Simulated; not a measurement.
A first try at a check of forces and pressure against finite differences of BAs (distorted cell), using the DFT code, driven from Python.

`fdcheck_bas.py`
```python
'''Do the forces of BAs match the slope of the free energy with displaced atoms.'''

import dft as az
import numpy as np

vectors0 = np.array([
    [-0.03638, 2.54278, 2.34264],
    [2.36459, -0.01731, 2.32357],
    [2.3333, 2.49242, 0.01398],
])
sites = [
    ('B', [0.97807, 0.02811, 0.00627]),
    ('As', [0.25286, 0.23602, 0.22823]),
]


def on_lattice(cell):
    crystal = az.Crystal(lattice=az.Lattice.of(cell))
    for symbol, position in sites:
        crystal = crystal.atom(symbol, position)
    return crystal

def solve(crystal):
    return (
        crystal.calculation()
        .functional('PBE')
        .occupations('fixed')
        .basis(540, xc_grid=2)
        .kpoints(6, 6, 6)
        .scf(tolerance=1e-09)
        .forces()
        .stress()
        .run(threads=1)
    ).report


centre = solve(on_lattice(vectors0))
start = on_lattice(vectors0)
# move one atom both ways along a Cartesian axis
print(f'force on atom 0 along z: analytic {centre["forces_ev_ang"][0][2]:.4f} eV/A')
for h in (0.004, 0.016):
    shift = np.eye(3)[2] * h @ np.linalg.inv(vectors0)
    plus, minus = (solve(start.move(0, to=np.array(sites[0][1]) + sign * shift))['lagrangian_ev'] for sign in (1, -1))
    print(f'  step {h} A: numerical {-(plus - minus) / (2 * h):.4f} eV/A')
# P = -dF/dV; the difference feels the change of the plane-wave count with the cell
volume = abs(np.linalg.det(vectors0))
larger, smaller = (solve(on_lattice(vectors0 * (1 + sign * 0.005) ** (1 / 3)))['lagrangian_ev'] for sign in (1, -1))
numerical = -(larger - smaller) / (0.01 * volume) * 160.21766
print(f'pressure: analytic {np.trace(centre["stress_gpa"]) / 3:.3f}, numerical {numerical:.3f} GPa')
```

Running `python fdcheck_bas.py` prints:
```text
DeckWarning: output.stress: scf.convergence.dr2_threshold = 1e-9 eV is looser than the 2e-10 eV advised for a printed stress (1e-10 eV for each atom of the cell: 2). What an SCF threshold leaves in a [...]
RunWarning: iter 1: σ=0 fill of 9 bands saw a band overlap (occupied 11.9297 eV > unoccupied 11.4427 eV) — on an unconverged iterate often a transient of an unconverged empty band; one that stands at [...]
RunWarning: the bands overlap at the fill by count (9 filled at each k-point of a channel): the highest filled level, 11.950741 eV at k-index 0, stands 0.5089 eV over the lowest empty one, 11.441835 [...]
force on atom 0 along z: analytic -0.9020 eV/A
  step 0.004 A: numerical -0.9020 eV/A
  step 0.016 A: numerical -0.9018 eV/A
pressure: analytic 1.572, numerical 1.575 GPa
```
(Warnings from the package without file and line, shortened, repeats left out.)

The script ran to its end, but the result can't be trusted. Why?

The fault: fixed occupations, though the bands overlap at this level of theory. The change:

```diff
--- before
+++ after
@@ -26,3 +26,3 @@
         .functional('PBE')
-        .occupations('fixed')
+        .occupations('fermi_dirac', width=0.1)
         .basis(540, xc_grid=2)
```

With that change:

`python fdcheck_bas.py` gives:
```text
DeckWarning: output.stress: scf.convergence.dr2_threshold = 1e-9 eV is looser than the 2e-10 eV advised for a printed stress (1e-10 eV for each atom of the cell: 2). What an SCF threshold leaves in a [...]
force on atom 0 along z: analytic -0.8877 eV/A
  step 0.004 A: numerical -0.8877 eV/A
  step 0.016 A: numerical -0.8876 eV/A
pressure: analytic 1.505, numerical 1.507 GPa
```
(Warnings from the package without file and line, shortened.)

The mesh is modest for a metal, so energies can be off by several to tens of meV an atom and pressures by half a GPa or more; differences at equal mesh fare better. Pressure is positive in compression. The cell is a database structure, distorted on purpose. The central difference errs as the square of the step, so the shorter step is the fairer test; what remains comes from the finite grid and the SCF threshold. Hardware and time: 65 s on 1 thread of Arm Neoverse N1 (shared host), peak memory 0.43 GiB.
